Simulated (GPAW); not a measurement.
Runs of GPAW 26.7.0 on MnAu. It takes space group P4/mmm (No. 123, tetragonal). Conventional cell: a = 3.189 Å, b = 3.189 Å, c = 3.310 Å, α = 90.00°, β = 90.00°, γ = 90.00°. Around Au (site symmetry 4/mmm) lie 8 Mn at 2.80 Å and 4 Au at 3.19 Å. Mn (site symmetry 4/mmm) has 8 Au at 2.80 Å and 4 Mn at 3.19 Å as nearest neighbours. The cell comes from a database or a generator and needn't be the stable form of this composition.

```tsv
cell	target pressure	gap on the mesh (eV)	pressure (GPa)	moment (μB)
relaxed	-	none	-0.1	4.01
relaxed to 30 GPa	30 GPa	none	30.0	3.92
relaxed to 5 GPa	5 GPa	none	5.1	4.01
relaxed to 10 GPa	10 GPa	none	10.1	4.01
relaxed to 2 GPa	2 GPa	none	2.0	4.01
relaxed to 20 GPa	20 GPa	none	20.1	(a)
```

Alike in all rows: task relaxation of cell and atoms; level PBEsol; potentials or basis PAW data sets generated in the run's folder for this functional, pw; spin collinear, ferromagnetic start; k mesh 6 × 6 × 5; cutoff (eV) 600; smearing fermi-dirac 0.05 eV; the mesh is coarse, so values aren't converged.

Problem. Fill in the values left out.

Solution. (a) 3.97.

Caveats: all runs use coarse meshes; with these Cu and Au data sets, volumes or pressures lay over 1.5 % or 2 GPa off other programs in two to four cells of ten; each step starts from the last one's moments, so a moment once lost doesn't come back; the real-space grid changes only in steps as the cell moves.

A k mesh can miss the band edges, and the runs leave out spin-orbit coupling on Au.

A gap of «none» marks a metal or a gap under the smearing width.

Run times: 6 timed runs behind this (PBEsol cell relaxation; inputs of 2 atoms) took 2.9 to 5.4 min of wall time each (median 4 min), on one thread of Arm Neoverse V1. The hosts were shared, so the times are rough.
